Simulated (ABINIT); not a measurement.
MoW:

```xyz
2
Lattice="1.5793 -2.2343 0.0000 1.5793 2.2343 0.0000 0.0000 0.0000 4.4866" Properties=species:S:1:pos:R:3 pbc="T T T"
W     1.5793    0.0000    2.2433
Mo    0.0000    0.0000    0.0000
```

The cell comes from a database or a generator and needn't be the stable form of this composition.

```yaml
Program: ABINIT 10.8.3 (patched build)
Task: relaxation of cell and atoms
Functional: LDA
Potentials_or_basis: JTH PAW LDA v2.0
Cutoff: 435 eV
k_mesh: 10 × 10 × 6
Occupations: fermi-dirac, width 0.05 eV
Spin: no spin polarisation
```

At the start: pressure -10.6 GPa; volume 15.83 Å³/atom.

Problem. Where does the relaxation end?

Solution. Over 5 steps the energy falls by 19.7 meV/atom and the volume is 15.26 Å³/atom (-3.6 %); space group Cmmm (No. 65, to 0.05 Å).

Step by step:
| step | energy change (eV) | largest force (eV/Å) | pressure (GPa) | volume (Å³) |
| --- | --- | --- | --- | --- |
| 1 | 0.0000 | 0.0000 | -10.63 | 31.66 |
| 2 | -0.0388 | 0.0000 | -1.24 | 30.64 |
| 3 | -0.0394 | 0.0000 | 0.08 | 30.52 |
| 4 | -0.0394 | 0.0000 | 0.06 | 30.52 |
| 5 | -0.0394 | 0.0000 | 0.00 | 30.52 |

Final structure:
```yaml
crystal:
  lattice:
    - [1.56379, -2.20749, 0.00000]
    - [1.56379, 2.20749, 0.00000]
    - [0.00000, 0.00000, 4.42103]
  atoms:
    - { symbol: W, position: [0.50000, 0.50000, 0.50000] }
    - { symbol: Mo, position: [0.00000, 0.00000, 0.00000] }
```

The LDA cell relaxation behind this (2 atoms in its input) needed 1.9 min of wall time on one thread of AMD EPYC 9R45 (Zen 5). Command: `abinit run.abi > log 2>&1`. The host was shared, so the time is rough.
